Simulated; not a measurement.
## SCF log, CsCuO

The cell (6 atoms) is CsCuO as an experimental structure (space group Cmcm). Sizeable forces remain on the atoms, so the positions aren't those of the computed minimum. Source: COD entry 1536958, which need not be the ambient phase.

Computed with DFT, PBE+U, PAW, plane waves, scalar-relativistic.

Input file:

```yaml
crystal:
  lattice:
    - [2.9495, -5.119, 0.0]
    - [2.9495, 5.119, 0.0]
    - [0.0, 0.0, 5.086]
  atoms:
    - { symbol: O, position: [0.1261, 0.8739, 0.75] }
    - { symbol: O, position: [0.8739, 0.1261, 0.25] }
    - { symbol: Cu, position: [0.0, 0.0, 0.5] }
    - { symbol: Cu, position: [0.0, 0.0, 0.0] }
    - { symbol: Cs, position: [0.6715, 0.3285, 0.75] }
    - { symbol: Cs, position: [0.3285, 0.6715, 0.25] }
hamiltonian:
  xc: pbe
  pseudopotentials: { kind: paw }
  hubbard: { sites: [{ species: Cu, l: d, u_eff: 3.7 }] }
basis:
  ecutwfc: 420
kpoints:
  mp_grid: { grid: [4, 4, 4] }
scf:
  occupations: { method: fermi_dirac, width: 0.05 }
  lower_state_search: "off"
output:
  forces: true
  stress: true
```

Program output, abridged:

```
O: projections on atomic orbitals take those of the free atom [He] 2s2 2p4, of charge +0.00 (hamiltonian.pseudopotentials.projection_atoms); the dataset's partial waves leave at most 1.9e-8 of an orbital's norm unspanned inside its sphere
Cu: projections on atomic orbitals take those of the free atom [Ne] 3s2 3p6 3d10 4s1, of charge +0.00 (hamiltonian.pseudopotentials.projection_atoms); the dataset's partial waves leave at most 2.0e-6 of an orbital's norm unspanned inside its sphere
Cs: projections on atomic orbitals take those of the free atom [Kr 4d10] 5s2 5p6 6s1, of charge +0.00 (hamiltonian.pseudopotentials.projection_atoms); the dataset's partial waves leave at most 8.5e-6 of an orbital's norm unspanned inside its sphere
Pseudopotentials: kind: paw
Pseudopotential: O, paw, valence charge 6, recommended cutoff 420 eV (normal), O.paw
Pseudopotential: Cu, paw, valence charge 19, recommended cutoff 420 eV (normal), Cu.paw
Pseudopotential: Cs, paw, valence charge 9, recommended cutoff 420 eV (normal), Cs.paw
Functional definition: PBE
Crystal: 6 atoms, lattice volume = 153.582 Å³
Basis set: ecut = 420 eV, 2953 PW (Γ), exchange–correlation on 80×80×72 points (8 copies of the dense FFT grid, shifted against one another)
Bands: 40, of which v1, the nominal top of the filled ones, is band 34 counted from 1 (33 counted from 0)
Symmetry: 8 space group operations
Space group: Cmcm (ITA 63), of the structure as read, at distance tolerance 5.4e-5 Å
k-points: 21 of 64
Non-local potential: O, projectors of the file, l = 0: 2, l = 1: 2, l = 2: 1
Non-local potential: Cu, projectors of the file, l = 0: 3, l = 1: 2, l = 2: 3, l = 3: 1
Non-local potential: Cs, projectors of the file, l = 0: 3, l = 1: 2, l = 2: 2, l = 3: 2
Initial density: superposition of atomic densities (chi_scale 0.1, normalization cell, long waves of neutral atoms under a Hubbard term (reshape's long-wave potential 0.01 eV rms, cloud 3.10 Å wide))
Initial wavefunctions: pseudopotential atomic-orbital guess
Functional: x = pbe(κ = 0.804, μ = 0.2195149727645171), c = pbe(β = 0.06672455060314922)
SCF iter   1: F=—  HF=-25729.051807 eV  |F-HF|=—  |Δ(HF+E_count)|=         —  Δρ=1.15e-1  dr2=1.85e1  ethr=3.10e-3  ⟨swp⟩=7.2  Hψ=3462  notcnv=0
preconditioner: auto → LDOS  [metal: Δε(μ)=0.029 eV  Ē_g=8.187 eV  σ=0.050 eV  W_gap=0.14  n_scr=26 (ndim 8)  ℏωp=20.8 eV  f_vac=0.050  D(μ)=2.95/eV (n_scr^D=20)  β→1.0]
SCF iter   2: F=—  HF=-25733.662707 eV  |F-HF|=—  |Δ(HF+E_count)|=    4.61e0  Δρ=1.68e-1  dr2=2.01e1  ethr=3.10e-3  ⟨swp⟩=4.0  Hψ=2404  notcnv=0  defer=5
preconditioner: auto → Resta (q_TF=auto, 2.382 Å⁻¹)  ε∞=4.4  [insulator: Δε(μ)=1.740 eV  Ē_g=11.682 eV  σ=0.050 eV  W_gap=1.00  n_scr=26 (ndim 8)  ℏωp=21.6 eV  f_vac=0.141  D(μ)=0.00/eV (n_scr^D=0)  ε∞_Penn≈4.4  β→0.5]
SCF iter   3: F=—  HF=-25727.016072 eV  |F-HF|=—  |Δ(HF+E_count)|=    6.65e0  Δρ=5.85e-2  dr2=2.35e0  ethr=3.10e-3  ⟨swp⟩=3.0  Hψ=2133  notcnv=0  defer=35
SCF iter   4: F=—  HF=-25726.410191 eV  |F-HF|=—  |Δ(HF+E_count)|=   6.06e-1  Δρ=9.48e-3  dr2=1.73e-1  ethr=3.10e-3  ⟨swp⟩=2.7  Hψ=1965  notcnv=0  defer=34
SCF iter   5: F=—  HF=-25726.412838 eV  |F-HF|=—  |Δ(HF+E_count)|=   2.65e-3  Δρ=6.75e-3  dr2=4.28e-2  ethr=2.54e-4  ⟨swp⟩=3.1  Hψ=1533  notcnv=0  defer=30
SCF iter   6: F=—  HF=-25726.417718 eV  |F-HF|=—  |Δ(HF+E_count)|=   4.88e-3  Δρ=2.88e-3  dr2=1.31e-2  ethr=6.30e-5  ⟨swp⟩=2.0  Hψ=1242  notcnv=0  defer=30
SCF iter   7: F=—  HF=-25726.416912 eV  |F-HF|=—  |Δ(HF+E_count)|=   8.06e-4  Δρ=8.78e-4  dr2=1.49e-3  ethr=1.92e-5  ⟨swp⟩=2.0  Hψ=1284  notcnv=0  defer=30
SCF iter   8: F=—  HF=-25726.417814 eV  |F-HF|=—  |Δ(HF+E_count)|=   9.02e-4  Δρ=8.15e-4  dr2=6.91e-4  ethr=2.19e-6  ⟨swp⟩=2.0  Hψ=1413  notcnv=0  defer=30
SCF iter   9: F=—  HF=-25726.417863 eV  |F-HF|=—  |Δ(HF+E_count)|=   4.83e-5  Δρ=1.65e-4  dr2=3.61e-5  ethr=1.02e-6  ⟨swp⟩=2.0  Hψ=1230  notcnv=0  defer=30
SCF iter  10: F=—  HF=-25726.417877 eV  |F-HF|=—  |Δ(HF+E_count)|=   1.47e-5  Δρ=3.31e-5  dr2=1.66e-6  ethr=5.31e-8  ⟨swp⟩=2.0  Hψ=1296  notcnv=0  defer=30
SCF iter  11: F=-25726.417878 eV  HF=-25726.417878 eV  |F-HF|=3.13e-8  |Δ(HF+E_count)|=   1.00e-6  Δρ=5.51e-6  dr2=4.10e-8  ethr=1.47e-10  ⟨swp⟩=10.2  Hψ=4526  notcnv=0
SCF 1 converged in 11 iterations: F = -25726.417878 eV  dr2 = 4.10e-8
  greatest PAW one-centre occupation: 1.000 electrons in one spin orbital (limit 2), on the Cu atom at site 3 (counted from 0), in its partial waves of l = 0
SCF converged after 11 iterations
Free energy (F): -25726.417878 eV
Harris-Foulkes:  -25726.417878 eV  (|F-HF|=3.13e-8)
Internal energy: -25726.417878 eV  (E = F + TS)
E sigma→0 (E₀):  -25726.417878 eV
Entropy (-TS):   -0.000000 eV (-0.000 meV/atom)
Fermi energy:    7.117302 eV
--- Per-component energies (eV) ---
  E_band       = -1186.508721
  E_kinetic    = 1235.530634
  E_local      = -15786.082658  (includes V_loc(G=0)·N_el)
  E_nonlocal   = 944.402958
  E_hartree    = 7075.086663
  E_xc         = -675.117334
  E_vxc        = -671.926342  (∫ρ·V_xc dr)
  E_hubbard    = 0.995445  (on-site DFT+U / exact-exchange correction)
  E_vhub       = -33.868000  (the Hubbard potential's part of the band-sum identity)
  E_paw        = -13779.738913  (= ΣΔE_a)
  E_vpaw       = -1024.729102  (= ΣTr[D̂ρ^β])
  E_aug_tail   = 0.005285  (compensation charges beyond the density's cutoff)
  E_ewald      = -4741.499959
  E_smearing   = -0.000000  (= −TS)
  E_closure    = -0.000000  (closes the sum)
  Σ components = -25726.417878   (vs F -25726.417878, Δ=0.00e0)
--- Forces (eV/Å), atoms counted from 1 ---
  atom   1  O      0.00000000    -0.84793946     0.00000000
  atom   2  O      0.00000000     0.84793946     0.00000000
  atom   3  Cu     0.00000000    -0.00000000     0.00000000
  atom   4  Cu     0.00000000    -0.00000000     0.00000000
  atom   5  Cs     0.00000000    -0.25041122     0.00000000
  atom   6  Cs     0.00000000     0.25041122     0.00000000
  max |Σ_I F_I| component: 1.67e-16 eV/Å
--- Stress (GPa, compression-positive) ---
        1.783835       0.000000       0.000000
        0.000000       3.055692       0.000000
        0.000000       0.000000       2.778073
  P = ⅓ Tr σ = 2.5392 GPa (25.392 kbar)
```

The run took 6.8 s on 2 threads of Arm Neoverse V2, with other jobs on the host, peak memory 0.54 GiB.
